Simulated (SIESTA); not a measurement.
**CuO under changes of volume**

One of the cells (11.053 Å³/atom); the others are scaled copies at fixed shape and fractional positions:

```
Cu O
1.0
     1.99097   -2.15355    0.00000
     1.99097    2.15355    0.00000
     0.00000    0.00000    5.15593
Cu O
2 2
Cartesian
  0.9955 -1.0768 0.0000
  0.9955 1.0768 2.5780
  1.9910 0.0000 1.2890
  1.9910 0.0000 3.8669
```

Measurements of this composition are mostly on another form, of space group No. 15.

```yaml
Program: SIESTA 5.4.2
Functional: LDA
Potentials_or_basis: PseudoDojo 0.4 standard (LDA files)
Basis: DZP (energy shift 0.003 Ry; two zetas on semicore shells)
Grid_cutoff: 800 Ry
Energy_shift: 0.003 Ry
k_mesh: 9 × 9 × 5
Occupations: fermi-dirac, width 0.05 eV
Spin: no spin polarisation
```

```tsv
volume (Å³/atom)	energy over the lowest point (meV/atom)	pressure (GPa)
10.390	0.00	-0.4
10.611	3.28	-4.3
10.832	11.54	-7.6
11.053	?	?
11.274	40.53	-13.1
11.496	60.31	-15.5
11.717	83.15	-17.6
```

Q: What does the run at 11.053 Å³/atom give?

A: Energy over the lowest point 24.12 meV/atom; pressure -10.5 GPa.

Worked out: A Birch-Murnaghan fit of order 3 (a polynomial in V^(-2/3)) to the other rows has its minimum at 10.36 Å³/atom, just outside them, with B0 = V·E''(V) = 192 GPa and B' = 4.8 at fixed shape and positions, which overstates the stiffness. It gives 24.10 meV/atom at 11.053 Å³/atom, against the run's 24.12, and -dE/dV = -10.6 GPa, against -10.5.

Energies are extrapolated to zero smearing.

Caveats: short orbitals over semicore shells can move pressures by several GPa; the basis of atomic orbitals isn't converged, which shifts pressures, moduli and gaps; the run has no spin polarisation.

Time and hardware: 7 timed runs behind this (LDA single point; inputs of 4 atoms) needed 41 to 45 s of wall time each (median 43 s), on one thread of Arm Neoverse V2. Launch command of the longest: `siesta < CuO.fdf > CuO.out 2>&1`. The hosts were shared, so the times are rough.
